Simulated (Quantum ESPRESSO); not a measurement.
The system is TiO.

```xyz
2
Lattice="3.0310 0.0000 0.0000 -1.5155 2.6249 0.0000 0.0000 0.0000 3.2377" Properties=species:S:1:pos:R:3 pbc="T T T"
Ti    1.5155    0.8750    0.0000
O     0.0000    0.0000    1.6188
```

Base run:

* Program: Quantum ESPRESSO 7.5
* Functional: LDA
* Potentials or basis: GBRV 1.5 LDA
* Cutoff: 612 eV
* Density cutoff: 4898 eV
* k mesh: 10 × 10 × 8
* Occupations: fermi-dirac, width 0.05 eV
* Spin: no spin polarisation

Its results: band gap on the k mesh none (metal or under the smearing width); pressure -45.0 GPa.

Question: The run is repeated on the same cell with these changes: functional from LDA to PBEsol; potentials or basis from GBRV 1.5 LDA to GBRV 1.5 PBEsol. What comes out?

Answer: Band gap on the k mesh none (metal or under the smearing width); pressure -40.4 GPa.

Caveats: the pressure on the cell as given is tens of GPa; semilocal functionals often make such compounds metallic where correlation or magnetic order opens a gap, which also shifts bond lengths.

Wall times with 2 atoms in the input: LDA band structure, 13 s; PBEsol band structure, 13 s. They ran on 2 MPI ranks of Intel Xeon Platinum 8259CL (Skylake/Cascade Lake). This isn't a like-for-like benchmark. The hosts were shared, so the times are rough.
